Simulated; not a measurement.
## Varying the input for CsCl

All trials start from this input:

```yaml
crystal:
  lattice:
    - [0.0, 3.5065508129, 3.5065508129]
    - [3.5065508129, 0.0, 3.5065508129]
    - [3.5065508129, 3.5065508129, 0.0]
  atoms:
    - { symbol: Cs, position: [0.0, 0.0, 0.0] }
    - { symbol: Cl, position: [0.5, 0.5, 0.5] }
basis:
  ecutwfc: 420
kpoints:
  mp_grid: { grid: [4, 4, 4] }
hamiltonian:
  xc: pbe
scf:
  occupations: { method: gaussian, width: 0.1 }
output:
  forces: true
  stress: true
  eigenvalues: true
```

Command:

```bash
dft run input.yaml --threads 1 --pin off --max-ram 1331MiB --backend cpu --events-out ev --progress --plain --runs-dir out
```

The run converges in 6 SCF iterations on 8 irreducible k-points: pressure 0.36 GPa, gap on the sampled k-points 4.92 eV.

The inputs are trials, many of them unsound on purpose. Their numbers show the effect of the settings and aren't properties of the material. Each trial's input is given as a difference from the reference's; energies are extrapolated to zero smearing where there is one, and pressure is positive in compression. Charged cells sit in a uniform background, and their pressures hang on that convention.

Trial 1:

```diff
 basis:
-  ecutwfc: 420
+  ecutwfc: 230
 scf:
+  n_extra_bands: 3
+  mixing: { algorithm: msr1, beta: 0.16, ndim: 12 }
+  initial_density: { chi_scale: 0, normalization: atom }
+  max_iter: 55
```

The run converges in 7 SCF iterations on 8 irreducible k-points: energy 99.1 meV per atom above the reference, pressure 0.39 GPa (unreliable at so low a cutoff), gap on the sampled k-points 4.91 eV. It warns that the cutoff lies under the recommended one, 420 eV for these potentials.

Trial 2 (strained):

```diff
 crystal:
   lattice:
-    - [0.0, 3.5065508129, 3.5065508129]
-    - [3.5065508129, 0.0, 3.5065508129]
-    - [3.5065508129, 3.5065508129, 0.0]
+    - [0.0204139381, 3.542820669, 3.4324842493]
+    - [3.5543953555, 0.0467122586, 3.4061859289]
+    - [3.5662454914, 3.5283724844, 0.0348621227]
+total_charge: -1
 kpoints:
-  mp_grid: { grid: [4, 4, 4] }
+  mp_grid: { grid: [2, 2, 2] }
+  band_path: { path: [[0, 0, 0], [0.5, 0, 0], [0.5, 0.5, 0.5]], npoints: 4 }
 scf:
-  occupations: { method: gaussian, width: 0.1 }
+  occupations: { method: tetrahedron_uncorrected }
+  mixing: { algorithm: msr1, preconditioner: none }
+  max_iter: 100
```

The run converges in 8 SCF iterations on 8 irreducible k-points: pressure -3.04 GPa (with the neutralising background of the charged cell), no gap. It warns that the printed bands weren't solved further after the SCF.

Trial 3:

```diff
 basis:
-  ecutwfc: 420
+  ecutwfc: "13 Ha"
```

The run converges in 6 SCF iterations on 8 irreducible k-points: energy 0.62 meV per atom above the reference, pressure 0.36 GPa, gap on the sampled k-points 4.91 eV. It warns that the cutoff lies under the recommended one, 420 eV for these potentials.

Trial 4:

```diff
 basis:
-  ecutwfc: 420
+  ecutwfc: "14 Ha"
 kpoints:
-  mp_grid: { grid: [4, 4, 4] }
+  mp_grid: { grid: [2, 2, 2] }
 output:
-  stress: true
+  stress: false
+  dos: { method: smearing }
```

The run converges in 7 SCF iterations on 3 irreducible k-points: energy 9.86 meV per atom above the reference, gap on the sampled k-points 4.90 eV. It warns that the cutoff lies under the recommended one, 420 eV for these potentials.

Trial 5:

```diff
 hamiltonian:
-  xc: pbe
+  xc: blyp
```

The run converges in 6 SCF iterations on 8 irreducible k-points: pressure 1.19 GPa, gap on the sampled k-points 4.89 eV.

Trial 6 (one atom moved):

```diff
 crystal:
   atoms:
-    - { symbol: Cs, position: [0.0, 0.0, 0.0] }
+    - { symbol: Cs, position: [0.0712951311, 0.0712951311, -0.0712951311] }
 basis:
-  ecutwfc: 420
+  ecutwfc: "19 Ha"
 hamiltonian:
+  dispersion: d3bj
```

The run converges in 6 SCF iterations on 13 irreducible k-points: pressure 0.92 GPa, largest force 0.828 eV/Å, gap on the sampled k-points 4.78 eV.

Trial 7:

```diff
 basis:
-  ecutwfc: 420
+  ecutwfc: "9 Ha"
 scf:
-  occupations: { method: gaussian, width: 0.1 }
+  occupations: { method: gaussian }
+  algorithm: direct_min
+  max_iter: 68
```

The run converges in 5 SCF iterations on 8 irreducible k-points: energy 62.4 meV per atom above the reference, pressure 0.35 GPa (unreliable at so low a cutoff), gap on the sampled k-points 4.91 eV. It warns that the cutoff lies under the recommended one, 420 eV for these potentials.

Trial 8 (left-handed cell):

```diff
 crystal:
   lattice:
-    - [0.0, 3.5065508129, 3.5065508129]
-    - [3.5065508129, 0.0, 3.5065508129]
-    - [3.5065508129, 3.5065508129, 0.0]
+    - [3.5065508129, 0.0, 3.5065508129]
+    - [0.0, 3.5065508129, 3.5065508129]
+    - [3.5065508129, 3.5065508129, 0.0]
 basis:
-  ecutwfc: 420
+  ecutwfc: "16 Ry"
 kpoints:
-  mp_grid: { grid: [4, 4, 4] }
+  mp_grid: { grid: [2, 3, 4] }
 hamiltonian:
+  hubbard: { sites: [{ species: Cl, l: p, u_eff: 4.7 }], projectors: atomic }
 scf:
-  occupations: { method: gaussian, width: 0.1 }
+  occupations: { method: cold }
+  n_extra_bands: 8
+  max_iter: 80
```

The run converges in 7 SCF iterations on 14 irreducible k-points: pressure 0.38 GPa (unreliable at so low a cutoff), gap on the sampled k-points 6.74 eV. It warns that the cutoff lies under the recommended one, 420 eV for these potentials; that the mesh lowers the symmetry. Under a U the state reached may not be the lowest.

Wall times with 2 atoms in the input: PBE+U single point, 2.1 s; PBE single point (6 runs), 1.7 to 4.3 s each; BLYP single point, 2.3 s; PBE+D3(BJ) single point, 4.2 s. They ran on one thread (processor not recorded). Each time covers all that its run computed. The program was a development build.
